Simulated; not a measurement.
## Zone-centre modes in NaHO

Theory: DFT PBE, scalar-relativistic, plane waves, PAW. The runs took a 420 eV cutoff, a Γ-centred 6×6×6 mesh and Gaussian smearing (0.05 eV). No spin polarisation.

The undisturbed cell (relaxed at this level; it needn't be the usual structure):

```xyz
6
Lattice="4.3709 0.0000 0.0000 0.0000 4.3709 0.0000 0.0000 0.0000 4.6699" Properties=species:S:1:pos:R:3 pbc="T T T"
Na    0.0000    0.0000    0.0000
Na    2.1855    2.1855    0.0000
H     0.0000    2.1855    1.8198
H     2.1855    0.0000    2.8502
O     0.0000    2.1855    0.8507
O     2.1855    0.0000    3.8193
```

The cell holds layers and no dispersion correction was added, so their binding is poorly described.

Harmonic modes by finite displacements of 0.02 Å, without the LO–TO term.

Question: At this geometry, is the structure stable against these modes?

Answer: Yes: no mode is imaginary beyond 10 cm⁻¹, and only the three translations lie near zero.

Question: List the wavenumbers in cm⁻¹.

Answer: 0, 0, 0, 121, 186, 186, 224, 263, 277, 277, 292, 292, 384, 384, 491, 491, 3724, 3726.

Cost: 1 run of about 1 core-minutes, on Arm Neoverse V1 (shared hosts).